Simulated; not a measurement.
Start of a relaxation, Cu put at a top In site (InAs, F-43m (No. 216), (1 1 1) face):

```
CELL_PARAMETERS angstrom
4.30449 0.00000 0.00000
-2.15224 3.72780 0.00000
0.00000 0.00000 26.90785
ATOMIC_POSITIONS crystal
As 0.00000 0.00000 0.31589
In 0.33333 0.66667 0.34855
As 0.33333 0.66667 0.44651
In 0.66667 0.33333 0.47691
As 0.66667 0.33333 0.57950
In 0.00000 0.00000 0.60755
Cu 0.00000 0.00000 0.70938
```

Theory: DFT PBEsol, scalar-relativistic, plane waves, PAW. Cutoff 420 eV; k points 9×9×1 on the computed 7-atom cell (Γ-centred); Gaussian smearing, width 0.10 eV; no spin polarisation. A dipole correction removes the field between periodic images along c.

Atoms 1, 2, 3 (counted from 1) are held. The cell is fixed. Force threshold 0.03 eV/Å.

| step | E − E_final (eV) | largest force (eV/Å) |
| --- | --- | --- |
| 1 | 0.257 | 1.317 |
| 2 | 0.124 | 0.967 |
| 3 | 0.093 | 1.384 |
| 4 | 0.001 | 0.081 |
| 5 | 0.000 | 0.006 |

**Question.** What is the final structure?

**Answer.**
```xyz
7
Lattice="4.3045 0.0000 0.0000 -2.1522 3.7278 0.0000 0.0000 0.0000 26.9079" Properties=species:S:1:pos:R:3 pbc="T T T"
As    0.0000    0.0000    8.5000
In    0.0000    2.4852    9.3787
As    0.0000    2.4852   12.0146
In    2.1522    1.2426   12.9057
As    2.1522    1.2426   15.5265
In    0.0000    0.0000   16.4621
Cu    0.0000    0.0000   18.9006
```

The end is the local minimum or symmetric point that this start leads to. The slab is only 7.9 Å thick, so the energy isn't converged with thickness.

Cost: 1 run of about 1.7 core-minutes, on Intel Xeon 6975P-C (Granite Rapids) (shared hosts).